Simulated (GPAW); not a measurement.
# BeSe (F-43m) in GPAW: notebook

One crystal, BeSe, is run at these levels: PBEsol, r2SCAN, LDA; tasks: band structure, equation of state.

All numbers are computed with GPAW 26.7.0; they aren't measurements. Logs are shortened: lines on timing, memory, paths and dates and some standing lists are left out, and cuts for length are marked. The log counts tension as positive stress, the text compression.

### Step 1. The crystal as given

It takes space group F-43m (No. 216, cubic). The conventional cell has a = 5.070 Å, b = 5.070 Å, c = 5.070 Å, α = 90.00°, β = 90.00°, γ = 90.00°. Se (site symmetry -43m) has 4 Be at 2.20 Å as nearest neighbours. Be (site symmetry -43m) has 4 Se at 2.20 Å as nearest neighbours.

### Step 2. Band structure, PBEsol, spin-orbit coupling, no magnetisation

run.py reads:

```python
import numpy as np
from ase import Atoms
from ase.dft.bandgap import bandgap
from ase.io import write
from ase.units import GPa
from gpaw import GPAW, PW, setup_paths
from gpaw.spinorbit import soc_eigenstates

setup_paths.insert(0, '.')

atoms = Atoms(['Se', 'Be'],
              cell=[[0.0, 2.535, 2.535],
                    [2.535, 0.0, 2.535],
                    [2.535, 2.535, 0.0]],
              scaled_positions=[[0.75, 0.75, 0.75],
                                [0.0, 0.0, 0.0]],
              pbc=True)

calc = GPAW(mode=PW(800),
            xc='PBEsol',
            kpts={'size': (7, 7, 7), 'gamma': True},
            occupations={'name': 'fermi-dirac', 'width': 0.05},
            nbands=11,
            convergence={'density': 1e-05, 'energy': 1e-05},
            maxiter=150,
            txt='gpaw.txt')
atoms.calc = calc
energy = atoms.get_potential_energy()
forces = atoms.get_forces()
stress = atoms.get_stress()
calc.write('gs.gpw')
write('result.traj', atoms)
print(f'Energy: {energy:.6f} eV')
print('Forces (eV/A):')
print(forces.round(4))
print('Stress (GPa):', (stress / GPa).round(3))
print('Fermi level:', round(calc.get_fermi_level(), 4), 'eV')
print(f'Gap: {bandgap(calc)[0]:.4f} eV, direct: {bandgap(calc, direct=True)[0]:.4f} eV')

path = atoms.cell.bandpath('GXWKGLUWLK,UX', npoints=60, eps=1e-4)
bs_calc = calc.fixed_density(kpts=path, symmetry='off', nbands=20,
                             convergence={'bands': 'CBM+6.0', 'eigenstates': 1e-6}, txt='bands.txt')
bs = bs_calc.band_structure()
bs.write('bs.json')
print(f'Gap on the path: {bandgap(bs_calc)[0]:.4f} eV')

soc = soc_eigenstates(bs_calc, theta=54.7, phi=45)
np.savetxt('soc_bands.dat', soc.eigenvalues(), fmt='%.4f')
mesh = soc_eigenstates('gs.gpw', theta=54.7, phi=45)
np.savetxt('soc_mesh.dat', mesh.eigenvalues(), fmt='%.4f')
print('Fermi level with spin-orbit coupling:', round(mesh.fermi_level, 4), 'eV')
```

Potentials or basis: PAW data sets generated in the run's folder for this functional, pw.

Run with:

```
$ gpaw-setup -f PBEsol Be Se
$ OMP_NUM_THREADS=1 python run.py
```

gpaw.txt:

```text
__  _  _
 | _ |_)|_||  |
 |__||  | ||/\| - 26.7.0

Input parameters:
  mode=PW(ecut=800.0),
  convergence={'density': 1e-05, 'energy': 1e-05},
  kpts=MonkhorstPack(size=(7, 7, 7), gamma=True),
  maxiter=150,
  nbands=11,
  occupations=Occupations(name='fermi-dirac', width=0.05),
  xc=XC(name='PBEsol')

Diagonalizing LCAO Hamiltonian
Converting LCAO to pw mode

                   Se

       Be

Atoms  # Å, Bohr magnetons
|   | symbol |        x |        y |        z |    initial magnetic moments |
|---|--------|----------|----------|----------|-----------------------------|
| 0 |     Se | 3.802500 | 3.802500 | 3.802500 | ( 0.0000,  0.0000,  0.0000) |
| 1 |     Be | 0.000000 | 0.000000 | 0.000000 | ( 0.0000,  0.0000,  0.0000) |

Unit cell  # Å
| periodic |        x |        y |        z |  lengths |    angles |
|----------|----------|----------|----------|----------|-----------|
|      yes | 0.000000 | 2.535000 | 2.535000 | 3.585031 | 60.000000 |
|      yes | 2.535000 | 0.000000 | 2.535000 | 3.585031 | 60.000000 |
|      yes | 2.535000 | 2.535000 | 0.000000 | 3.585031 | 60.000000 |

Number of symmetries: 24
Symmetry operations  # r_c * U_cc + t_c -> r_c
|    | kind |            matrix            |
|----|------|------------------------------|
|  0 |  E   |  1, 0, 0,  0, 1, 0,  0, 0, 1 |
|  1 |  σ   |  1, 0, 0,  0, 0, 1,  0, 1, 0 |
|  2 |  σ   |  1, 0,-1,  0, 1,-1,  0, 0,-1 |
|  3 |  C3  |  1, 0,-1,  0, 0,-1,  0, 1,-1 |
|  4 |  C3  |  1,-1, 0,  0,-1, 1,  0,-1, 0 |
|  5 |  σ   |  1,-1, 0,  0,-1, 0,  0,-1, 1 |
|  6 |  σ   |  0, 1, 0,  1, 0, 0,  0, 0, 1 |
|  7 |  C3  |  0, 1, 0,  0, 0, 1,  1, 0, 0 |
|  8 |  C2  |  0, 1,-1,  1, 0,-1,  0, 0,-1 |
|  9 |  S4  |  0, 1,-1,  0, 0,-1,  1, 0,-1 |
| 10 |  C3  |  0, 0, 1,  1, 0, 0,  0, 1, 0 |
| 11 |  σ   |  0, 0, 1,  0, 1, 0,  1, 0, 0 |
| 12 |  S4  |  0, 0,-1,  1, 0,-1,  0, 1,-1 |
| 13 |  C3  |  0, 0,-1,  0, 1,-1,  1, 0,-1 |
| 14 |  S4  |  0,-1, 1,  1,-1, 0,  0,-1, 0 |
| 15 |  C2  |  0,-1, 1,  0,-1, 0,  1,-1, 0 |
| 16 |  C3  |  0,-1, 0,  1,-1, 0,  0,-1, 1 |
| 17 |  S4  |  0,-1, 0,  0,-1, 1,  1,-1, 0 |
| 18 |  S4  | -1, 1, 0, -1, 0, 1, -1, 0, 0 |
| 19 |  C3  | -1, 1, 0, -1, 0, 0, -1, 0, 1 |
| 20 |  C3  | -1, 0, 1, -1, 1, 0, -1, 0, 0 |
| 21 |  S4  | -1, 0, 1, -1, 0, 0, -1, 1, 0 |
| 22 |  σ   | -1, 0, 0, -1, 1, 0, -1, 0, 1 |
| 23 |  C2  | -1, 0, 0, -1, 0, 1, -1, 1, 0 |

BZ-sampling:
  Number of BZ points: 343
  Number of IBZ points: 20

  Monkhorst-Pack size: [7, 7, 7]
  Monkhorst-Pack shift: [0, 0, 0]

K-points  # in reciprocal-cell coordinates
|     |                                coordinates |     weight |
|-----|--------------------------------------------|------------|
|   0 | (  0.00000000,   0.00000000,   0.00000000) | 0.00291545 |
|   1 | (  0.14285714,   0.14285714,   0.00000000) | 0.01749271 |
|   2 | (  0.14285714,   0.14285714,   0.14285714) | 0.02332362 |
|   3 | (  0.28571429,   0.14285714,   0.14285714) | 0.03498542 |
|   4 | (  0.28571429,   0.28571429,   0.00000000) | 0.01749271 |
|   5 | (  0.28571429,   0.28571429,   0.14285714) | 0.06997085 |
|   6 | (  0.28571429,   0.28571429,   0.28571429) | 0.02332362 |
|   7 | (  0.42857143,  -0.28571429,  -0.28571429) | 0.03498542 |
|   8 | (  0.42857143,   0.28571429,  -0.42857143) | 0.13994169 |
|   9 | (  0.42857143,   0.28571429,  -0.28571429) | 0.06997085 |
| ... |                                            |            |
|  19 | (  0.42857143,   0.42857143,   0.42857143) | 0.02332362 |

Plane wave coefficients: 1691
Cutoff: 800.0 eV

Spin-components: 1 (collinear spins)
Bands:           11
Projectors:      10
Spin-degeneracy: 2
Datatype:        complex128

Parallelization:
  kpt:    1
  domain: 1
  band:   1

Density:
  Valence electrons: 8.0
  Components: 1
  Grid points: [24 24 24]
  Charge: 0.0  # |e|

Potential:
  Grid points: [24 24 24]

species:
  Se:
    name:    Selenium
    Z:       34.0
    valence: 6
    core:    28
    charge:  0.0  # [|e|]
    compensation charges:
      type: gauss
      rc: 0.27  # [Å]
      lmax: 2
    cutoffs:
      filter: 1.77  # [Å]
      core: 2.67  # [Å]
    projectors
    | kind |    occ | energy [eV] | rcut [Å] |
    |------|--------|-------------|----------|
    |   4s |  2.000 |     -17.281 |    0.847 |
    |   4p |  4.000 |      -6.511 |    1.005 |
    |    s |        |       9.930 |    0.847 |
    |    p |        |      20.700 |    1.005 |
    |    d |        |       0.000 |    0.847 |

    Using partial waves for Se as LCAO basis

  Be:
    name:    Beryllium
    Z:       4.0
    valence: 2
    core:    2
    charge:  0.0  # [|e|]
    compensation charges:
      type: gauss
      rc: 0.25  # [Å]
      lmax: 2
    cutoffs:
      filter: 1.42  # [Å]
      core: 1.77  # [Å]
    projectors
    | kind |    occ | energy [eV] | rcut [Å] |
    |------|--------|-------------|----------|
    |   2s |  2.000 |      -5.543 |    0.794 |
    |   2p |  0.000 |      -1.968 |    0.794 |
    |    s |        |      21.668 |    0.794 |
    |    p |        |      25.243 |    0.794 |
    |    d |        |       0.000 |    0.794 |

    Using partial waves for Be as LCAO basis

Reference energy: -66453.858142  # eV

eigensolver:
  PPCG
  Converge bands: occupied
  niter=2

density mixing:
  MSR1-Mixer
  Pratt-step length: 0.05
  Maximum mixing coefficient: 0.75
  Old densities: 10
  SVD Regularization: 0.005
  Good broyden scale: 1.0
  Trust region scale: 1.0
  Backstep threshold: 4.0
  History deletion threshold: 6.0
  Fourier metric: weight=20.0, sigma=0.015

occupation numbers:
  Fermi-Dirac:
    width: 0.0500  # eV

poisson solver:
  ecut: 6400.0  # eV

xc functional:
  name: PBEsol with 2 nearest neighbor stencil

convergence criteria:
- Maximum integral of absolute [dens]ity change: 1e-05 electrons / valence electron
- Maximum [total energy] change in last 3 cyles: 1e-05 eV / valence electron
- Maximum integral of absolute [eigenst]ate change: 4e-08 eV^2 / valence electron
maximum number of iterations: 150

SCF iterations
|iter     | |      energy | eigst |  dens |
|---------|-|-------------|-------|-------|
|iter:   1| |   -9.534870 | -0.24 |       |
|iter:   2| |   -9.520505 | -2.25 | -0.96 |
|iter:   3| |   -9.415428 | -2.22 | -0.99 |
|iter:   4| |   -9.413175 | -3.07 | -1.59 |
|iter:   5| |   -9.413225 | -4.66 | -2.28 |
|iter:   6| |   -9.413226c| -6.06 | -3.69 |
|iter:   7| |   -9.413226c| -7.33 | -4.07 |
|iter:   8| |   -9.413226c| -7.75c| -4.79 |
|iter:   9| |   -9.413226c| -8.32c| -5.55c|

Converged in 9 steps
Energy contributions relative to reference atoms: (reference = -66453.858142)

Energy contributions:
  Kinetic:          16.663083
  Coulomb:         -14.944646
  Zero:             -0.013150
  External:          0.000000
  Xc:              -11.118514
  Entropy:          -0.000000
  Spinorbit:         0.000000
  ----------------------------
  Free energy:      -9.413226
  Extrapolated:     -9.413226

dipole moment: (-1.253567, -1.253567, -1.253567)  # |e|*Ang

Fermi level: 6.633
Eigenvalues  # (at kpt = [0.000, 0.000, 0.000])
| band index |      eig [eV] | occ [0-2] |
|------------|---------------|-----------|
|          0 |        -8.808 |     2.000 |
|          1 |         5.303 |     2.000 |
|          2 |         5.303 |     2.000 |
|          3 |         5.303 |     2.000 |
|          4 |         9.858 |     0.000 |
|          5 |        10.284 |     0.000 |
|          6 |        10.284 |     0.000 |
|          7 |        10.284 |     0.000 |
|          8 |        17.473 |     0.000 |
|          9 |        17.966 |     0.000 |
|         10 |        17.967 |     0.000 |

Gap: 2.525 eV
Transition (v -> c):
  (s=0, k=0, n=3, [0.00, 0.00, 0.00]) -> (s=0, k=16, n=4, [0.43, 0.43, 0.00])
Direct/indirect transitions are different
Direct gap: 4.555 eV
Transition at: (s=0, k=0, n=3, [0.00, 0.00, 0.00])

Forces  # eV/Ang
|        x |       y |        z |
|----------|---------|----------|
|  0.00000 | 0.00000 | -0.00000 |  # Se   0
| -0.00000 | 0.00000 |  0.00000 |  # Be   1

Stress tensor  # eV/Ang^3
|         x |         y |         z |
|-----------|-----------|-----------|
| -0.018946 | -0.000000 | -0.000000 |
| -0.000000 | -0.018946 |  0.000000 |
| -0.000000 |  0.000000 | -0.018946 |

# Writing to gs.gpw (mode='')
```

Run time: 27 s. Hardware: 1 thread of Arm Neoverse V1, shared host; peak memory 0.23 GiB.

What came out:

```yaml
Free_energy: -9.4132 eV
Pressure: 3.0 GPa
Band_gap_on_the_k_mesh: 2.37 eV, indirect (least direct gap 4.40 eV)
Band_gap_along_the_path: 2.23 eV, indirect (least direct gap 4.40 eV)
```

Levels at the corners of the path, in eV from the valence-band top:
```csv
point,band 5,band 6,band 7,band 8,band 9,band 10,band 11,band 12
Γ,0.00,0.00,0.00,0.00,4.40,4.40,4.81,4.81
X,-3.08,-3.08,-2.88,-2.88,2.23,2.23,3.95,3.95
W,-4.35,-4.15,-3.69,-3.68,5.91,5.91,7.07,7.08
K,-4.52,-4.41,-2.52,-2.51,3.43,3.45,6.66,6.70
Γ,0.00,0.00,0.00,0.00,4.40,4.40,4.81,4.81
L,-1.43,-1.43,-1.17,-1.17,4.27,4.27,5.76,5.76
U,-4.52,-4.41,-2.52,-2.51,3.43,3.45,6.66,6.70
W,-4.35,-4.15,-3.69,-3.68,5.91,5.91,7.07,7.08
L,-1.43,-1.43,-1.17,-1.17,4.27,4.27,5.76,5.76
K,-4.52,-4.41,-2.52,-2.51,3.43,3.45,6.66,6.70
U,-4.52,-4.41,-2.52,-2.51,3.43,3.45,6.66,6.70
X,-3.08,-3.08,-2.88,-2.88,2.23,2.23,3.95,3.95
```

Caveat: spin-orbit coupling was added after a scalar SCF, so levels and gaps hold it while energy, forces, pressure and moments don't; this program's spin-orbit splittings come out too wide for heavy elements; the mesh misses the band edges, which the band path finds closer together.

### Step 3. Band structure, r2SCAN, spin-orbit coupling, no magnetisation

Changes to run.py since step 2:

```diff
@@ -5,6 +5,4 @@
 from ase.units import GPa
-from gpaw import GPAW, PW, setup_paths
+from gpaw import GPAW, PW
 from gpaw.spinorbit import soc_eigenstates
-
-setup_paths.insert(0, '.')
 
@@ -19,3 +17,3 @@
 calc = GPAW(mode=PW(800),
-            xc='PBEsol',
+            xc='MGGA_X_R2SCAN+MGGA_C_R2SCAN',
             kpts={'size': (7, 7, 7), 'gamma': True},
@@ -39,3 +37,3 @@
 
-path = atoms.cell.bandpath('GXWKGLUWLK,UX', npoints=60, eps=1e-4)
+path = atoms.cell.bandpath('GXWKGLUWLK,UX', npoints=100, eps=1e-4)
 bs_calc = calc.fixed_density(kpts=path, symmetry='off', nbands=20,
@@ -46,5 +44,5 @@
 
-soc = soc_eigenstates(bs_calc, theta=54.7, phi=45)
+soc = soc_eigenstates(bs_calc, theta=90, phi=0, ignore_xc_potential=True)
 np.savetxt('soc_bands.dat', soc.eigenvalues(), fmt='%.4f')
-mesh = soc_eigenstates('gs.gpw', theta=54.7, phi=45)
+mesh = soc_eigenstates('gs.gpw', theta=90, phi=0, ignore_xc_potential=True)
 np.savetxt('soc_mesh.dat', mesh.eigenvalues(), fmt='%.4f')
```

Potentials or basis: GPAW PAW data sets (gpaw-data 1.2.1), pw.

Run with:

```
$ OMP_NUM_THREADS=1 python run.py
```

Run time: 1.9 min. Hardware: 1 thread of Arm Neoverse V1, shared host; peak memory 0.3 GiB.

The run converged. Its results:

```yaml
Free_energy: -18.7185 eV
Pressure: 5.4 GPa
Band_gap_on_the_k_mesh: 2.99 eV, indirect (least direct gap 5.32 eV)
Band_gap_along_the_path: 2.85 eV, indirect (least direct gap 5.32 eV)
```

Levels at the corners of the path, in eV from the valence-band top:
```
point  band 4  band 5  band 6  band 7  band 8  band 9  band 10  band 11  band 12  band 13
    Γ   -0.46    0.00    0.00    0.00    0.00    5.32     5.32     5.41     5.41     5.42
    X   -5.65   -3.14   -3.14   -2.94   -2.94    2.85     2.85     4.49     4.49    12.89
    W   -4.83   -4.41   -4.21   -3.71   -3.70    6.53     6.53     7.89     7.90     7.95
    K   -5.14   -4.57   -4.46   -2.56   -2.56    4.05     4.06     7.33     7.37    10.61
    Γ   -0.46    0.00    0.00    0.00    0.00    5.32     5.32     5.41     5.41     5.42
    L   -6.33   -1.45   -1.45   -1.19   -1.19    4.95     4.95     6.39     6.39     6.41
    U   -5.14   -4.57   -4.46   -2.56   -2.56    4.05     4.06     7.33     7.37    10.61
    W   -4.83   -4.41   -4.21   -3.71   -3.70    6.53     6.53     7.89     7.90     7.95
    L   -6.33   -1.45   -1.45   -1.19   -1.19    4.95     4.95     6.39     6.39     6.41
    K   -5.14   -4.57   -4.46   -2.56   -2.56    4.05     4.06     7.33     7.37    10.61
    U   -5.14   -4.57   -4.46   -2.56   -2.56    4.05     4.06     7.33     7.37    10.61
    X   -5.65   -3.14   -3.14   -2.94   -2.94    2.85     2.85     4.49     4.49    12.89
```

Caveat: spin-orbit coupling was added after a scalar SCF, so levels and gaps hold it while energy, forces, pressure and moments don't; this program's spin-orbit splittings come out too wide for heavy elements; the PAW data sets were made with another functional, which shifts forces and pressure a little; the mesh misses the band edges, which the band path finds closer together. r2SCAN opens gaps a little over a GGA but as a rule still falls short of measured ones.

### Step 4. Equation of state, LDA

run.py reads:

```python
from ase import Atoms
from ase.eos import EquationOfState
from ase.io import Trajectory
from ase.units import GPa
from gpaw import GPAW, PW

atoms = Atoms(['Se', 'Be'],
              cell=[[0.0, 2.535, 2.535],
                    [2.535, 0.0, 2.535],
                    [2.535, 2.535, 0.0]],
              scaled_positions=[[0.75, 0.75, 0.75],
                                [0.0, 0.0, 0.0]],
              pbc=True)

traj = Trajectory('eos.traj', 'w')
volumes, energies = [], []
for x in [0.94, 0.96, 0.98, 1.0, 1.02, 1.04, 1.06]:
    a = atoms.copy()
    a.set_cell(atoms.cell * x**(1 / 3), scale_atoms=True)
    calc = GPAW(mode=PW(800),
                xc='LDA',
                kpts={'size': (7, 7, 7), 'gamma': True},
                occupations={'name': 'fermi-dirac', 'width': 0.05},
                nbands=11,
                convergence={'density': 1e-05, 'energy': 1e-05},
                maxiter=150,
                txt=f'eos-{x:.2f}.txt')
    a.calc = calc
    energies.append(a.get_potential_energy(force_consistent=True))
    volumes.append(a.get_volume())
    p = -a.get_stress()[:3].mean() / GPa
    calc.write(f'eos-{x:.2f}.gpw')
    traj.write(a)
    print(f'{x:.2f} {volumes[-1]:10.4f} A^3 {energies[-1]:14.6f} eV {p:9.3f} GPa', flush=True)

v0, e0, B = EquationOfState(volumes, energies, eos='birchmurnaghan').fit()
print(f'V0 = {v0:.4f} A^3, E0 = {e0:.6f} eV, B0 = {B / GPa:.2f} GPa')
```

Potentials or basis: the program's PAW data sets (release 1.2.1) made for this functional, pw.

Run with:

```
$ OMP_NUM_THREADS=1 python run.py
```

Wall time 50 s (1 thread of Arm Neoverse V1, shared host); peak memory 0.25 GiB.

Results (log left out):

| Property | Result |
| --- | --- |
| Equilibrium volume | 16.50 Å³/atom |
| Bulk modulus | 84 GPa |
| Pressure derivative of the bulk modulus | 3.9 |

Energy against volume, from the lowest point:
| volume (Å³/atom) | energy (meV/atom) |
| --- | --- |
| 15.313 | 25.01 |
| 15.639 | 12.60 |
| 15.965 | 4.56 |
| 16.290 | 0.48 |
| 16.616 | 0.00 |
| 16.942 | 2.78 |
| 17.268 | 8.52 |

### Step 5. Overview

```tsv
task	level	potentials or basis	spin	band path	band points	spin axis theta (degrees)	spin axis phi (degrees)	gap on the mesh (eV)	pressure (GPa)
band structure	PBEsol	PAW data sets generated in the run's folder for this functional, pw	SOC, no magnetisation	GXWKGLUWLK,UX	60	54.7	45	2.37	3.0
band structure	r2SCAN	GPAW PAW data sets (gpaw-data 1.2.1), pw	SOC, no magnetisation	GXWKGLUWLK,UX	100	90	0	2.99	5.4
equation of state	LDA	the program's PAW data sets (release 1.2.1) made for this functional, pw	off	-	-	-	-	-	-
```

Alike in all rows: cell as given; k mesh 7 × 7 × 7; cutoff (eV) 800; smearing fermi-dirac 0.05 eV.

Caveats: spin-orbit coupling was added after a scalar SCF, so levels and gaps hold it while energy, forces, pressure and moments don't (some runs); this program's spin-orbit splittings come out too wide for heavy elements (some runs); the mesh misses the band edges, which the band path finds closer together (some runs); the PAW data sets were made with another functional, which shifts forces and pressure a little (some runs).

Total energies depend on the potentials used, so only differences within one code and one set of settings carry meaning.
